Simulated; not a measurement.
Wanted: the native input for a run.

| Quantity | Value |
| --- | --- |
| Task | elastic constants |
| Functional | r2SCAN |
| Dispersion | D3(BJ) |
| Potentials or basis | built-in PAW |
| Cutoff | 500 eV (not typed: the program's choice for these potentials) |
| k mesh | 6 × 6 × 6 |
| Occupations | methfessel-paxton, width 0.025 eV |
| Spin | no spin polarisation |
| Hubbard terms | Rh d U = 7 eV, Th f U = 6 eV |
| Hubbard projectors | all-electron-ortho-atomic |
| Double counting | amf |
| Atoms under strain | relaxed |

The system is ThSi2Rh2.

```
Th Rh Si
1.0
    -2.10071    2.10071    5.17251
     2.10071   -2.10071    5.17251
     2.10071    2.10071   -5.17251
Th Rh Si
1 2 2
Direct
  0.00000 0.00000 0.00000
  0.25000 0.75000 0.50000
  0.75000 0.25000 0.50000
  0.62500 0.62500 0.00000
  0.37500 0.37500 0.00000
```

The cell isn't the ideal one: volume scaled by 1.08.

These files were run (other wordings do the same):

input.yaml

```yaml
crystal:
  lattice:
    - [-2.1007054505, 2.1007054505, 5.1725062411]
    - [2.1007054505, -2.1007054505, 5.1725062411]
    - [2.1007054505, 2.1007054505, -5.1725062411]
  atoms:
    - { symbol: Th, position: [0.0, 0.0, 0.0] }
    - { symbol: Rh, position: [0.25, 0.75, 0.5] }
    - { symbol: Rh, position: [0.75, 0.25, 0.5] }
    - { symbol: Si, position: [0.625, 0.625, 0.0] }
    - { symbol: Si, position: [0.375, 0.375, 0.0] }
hamiltonian:
  xc: r2scan
  pseudopotentials: { kind: paw }
  dispersion: d3bj
  hubbard:
    sites:
      - { species: Rh, l: d, u_eff: 7.0 }
      - { species: Th, l: f, u_eff: 6.0 }
    projectors: all-electron-ortho-atomic
    double_counting: amf
kpoints:
  mp_grid: { grid: [6, 6, 6] }
scf:
  occupations: { method: methfessel_paxton, width: 0.025 }
output:
  forces: true
  stress: true
elastic:
  mode: relaxed_ion
  stencil: two_point
```

Potentials or basis: built-in PAW.

The run is started by

```console
$ dft run input.yaml --threads 2 --pin off --max-ram 5120MiB --backend cpu --events-out ev --progress --plain --runs-dir out
```

Results of the run:

The pressure is -10.9 GPa, the band gap on the k mesh is none (metal or under the smearing width) and the voigt bulk modulus is 121 GPa.

Caveat: the magnetic or orbital state may not be the lowest; the cell is more than 3 GPa from zero pressure, which shifts response properties; elastic constants of metals need much finer meshes, so these are rough; spin-orbit coupling is left out, which moves the levels of the heavy elements; U without spin polarisation on a metal has little footing; pairwise dispersion overbinds metals, which lowers pressure and volume; the PAW data sets come from PBE, with cores solved anew for the run's functional, which leaves a small shift of forces and pressure; the U is typed as a test and isn't derived for this compound; the dispersion damping was fitted for another functional or another form of the correction.

Run time: 7.1 min on 2 threads of Arm Neoverse V1 (shared host), peak memory 1.3 GiB.
